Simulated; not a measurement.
# LaAl with scf.mixing.preconditioner, scf.algorithm changed

Computed with a plane-wave PAW code (scalar-relativistic, PAW set soft_2): PBE, no spin polarisation, 420 eV cutoff, k-mesh 6×6×6. These are the settings of the reference run.

Cell:

```yaml
crystal:
  lattice:
    - [4.74947, -3.88467, 0.00000]
    - [4.74947, 3.88467, 0.00000]
    - [0.00000, 0.00000, 5.75697]
  atoms:
    - { symbol: Al, position: [0.30373, 0.69627, 0.75000] }
    - { symbol: Al, position: [0.69627, 0.30373, 0.25000] }
    - { symbol: Al, position: [0.00000, 0.00000, 0.50000] }
    - { symbol: Al, position: [0.00000, 0.00000, 0.00000] }
    - { symbol: La, position: [0.48561, 0.15764, 0.75000] }
    - { symbol: La, position: [0.51439, 0.84236, 0.25000] }
    - { symbol: La, position: [0.84236, 0.51439, 0.75000] }
    - { symbol: La, position: [0.15764, 0.48561, 0.25000] }
```

The reference run of this cell is solved again as a single point with these keys changed:

| key | reference run | changed run |
| --- | --- | --- |
| scf.mixing.preconditioner | not typed | kerker_dos |
| scf.algorithm | not typed | density_mixing |

Question: How does the changed run end?

Answer: 

| quantity | reference run | changed run |
| --- | --- | --- |
| energy, changed less reference (meV an atom) | 0 | 0.0 |
| pressure (GPa) | 0.0 | 0.0 |
| largest force (eV/Å) | 0.00 | 0.00 |
| gap on the mesh (eV) | 0.00 | 0.00 |

The results hardly move, so these settings together matter little here, or the typed value is the one that the program takes anyway. It took 6 iterations.

Caveats: a single point, atoms not relaxed again.

Run times: of two timed runs behind this (inputs of 8 atoms), the shorter took 4.3 s of wall time and the longer 20 s, on 8 threads of Arm Neoverse V1. Of these: PBE cell relaxation, 20 s. Launch command: `dft run input.yaml --threads 8 --pin off --max-ram 14336MiB --backend cpu --events-out ev --progress --plain --runs-dir out`. The hosts were shared with other jobs. The program was a development build.
